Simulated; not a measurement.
**AgI: the effect of Hubbard term**

The system is AgI.

```xyz
2
Lattice="0.0000 3.2365 3.2365 3.2365 0.0000 3.2365 3.2365 3.2365 0.0000" Properties=species:S:1:pos:R:3 pbc="T T T"
I     4.8548    4.8548    4.8548
Ag    0.0000    0.0000    0.0000
```

Measurements of this composition are mostly on another form, of space group No. 229.

Alike in all runs:

```yaml
Program: an electronic-structure code
Task: density of states
Functional: PBEsol
Potentials_or_basis: all-electron LAPW, scalar-relativistic
Cutoff: 251 eV (chosen from the basis error)
Basis_error_allowed: 0.001 eV/atom
k_mesh: 7 × 7 × 7
Occupations: fermi-dirac, width 0.05 eV
Spin: no spin polarisation
```

Task: One run gave: gap on the mesh 1.65 eV; pressure 0.2 GPa. Which Hubbard term did it use?
A. Ag d U = 4 eV
B. none
C. Ag d U = 6 eV
D. Ag d U = 8 eV
E. Ag d U = 2 eV

Result: A.

```tsv
Hubbard term	gap on the mesh (eV)	pressure (GPa)
none	1.20	-0.3
Ag d U = 2 eV	1.45	0.0
Ag d U = 4 eV	1.65	0.2
Ag d U = 6 eV	1.80	0.5
Ag d U = 8 eV	1.91	0.7
```

Caveats: spin-orbit coupling is left out, which moves the levels of the heavy elements; U is the effective U less J, on atomic orbitals that reach past the spheres (some runs).

A gap of «none» marks a metal or a gap under the smearing width.

Run times: 5 timed runs behind this (inputs of 2 atoms) took 10 to 12 s of wall time each (median 11 s), on one thread of Intel Xeon Platinum 8488C (Sapphire Rapids). Launch command: `dft run input.yaml --threads 1 --pin off --max-ram 3072MiB --backend cpu --events-out ev --progress --plain --runs-dir out`. The hosts were shared, and the program was a development build.
